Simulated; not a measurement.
Wanted: the native input for a run.

```yaml
Task: relaxation of cell and atoms
Functional: BLYP
Dispersion: D4
Potentials_or_basis: built-in PAW
Cutoff: "420 eV (not typed: the program's choice for these potentials)"
k_mesh: 8 × 8 × 5
Occupations: fermi-dirac, width 0.05 eV
Spin: no spin polarisation
```

Crystal: TiAs.

```
As Ti
1.0
     3.68019    0.00000    0.00000
    -1.84009    3.18714    0.00000
     0.00000    0.00000    6.02367
As Ti
2 2
Direct
  0.33333 0.66667 0.25000
  0.66667 0.33333 0.75000
  0.00000 0.00000 0.00000
  0.00000 0.00000 0.50000
```

The cell is a database's computed one.

The input as run:

input.yaml

```yaml
crystal:
  lattice:
    - [3.6801875022, 0.0, 0.0]
    - [-1.8400937511, 3.1871358676, 0.0]
    - [0.0, 0.0, 6.02366704]
  atoms:
    - { symbol: As, position: [0.3333333333, 0.6666666667, 0.25] }
    - { symbol: As, position: [0.6666666667, 0.3333333333, 0.75] }
    - { symbol: Ti, position: [0.0, 0.0, 0.0] }
    - { symbol: Ti, position: [0.0, 0.0, 0.5] }
hamiltonian:
  xc: blyp
  pseudopotentials: { kind: paw }
  dispersion: d4
kpoints:
  mp_grid: { grid: [8, 8, 5] }
scf:
  occupations: { method: fermi_dirac, width: 0.05 }
output:
  forces: true
  stress: true
  eigenvalues: true
  write_density: true
  write_potential: true
  elf: true
  volumetric_format: npy
relax:
  f_tol: 0.01
  max_steps: 40
  cell: { stress_tol: 0.05 }
```

Potentials or basis: built-in PAW.

The run is started by

```sh
$ dft run input.yaml --threads 2 --pin off --max-ram 5632MiB --backend cpu --events-out ev --progress --plain --runs-dir out
```

Results of the run:

| Quantity | Value |
| --- | --- |
| Relaxed volume | 17.72 Å³/atom |
| Relaxed cell | a = 3.676 Å, b = 3.676 Å, c = 6.059 Å, α = 90.00°, β = 90.00°, γ = 120.00° |
| Space group after relaxing (to 0.05 Å) | P6_3/mmc (No. 194) |
| Energy gained by relaxing | 0.2 meV/atom |
| Ionic steps | 4 |
| Pressure after relaxing | 0.0 GPa |
| Band gap on the k mesh | none (metal or under the smearing width) |

Caveat: the plane-wave basis is chosen anew once the cell has moved, so the energies of steps on either side of that aren't comparable; pairwise dispersion overbinds metals, which lowers pressure and volume; the PAW data sets come from PBE, with cores solved anew for the run's functional, which leaves a small shift of forces and pressure.

Run time: 8.7 s on 2 threads of Arm Neoverse V2, with other jobs on the host, peak memory 0.39 GiB.
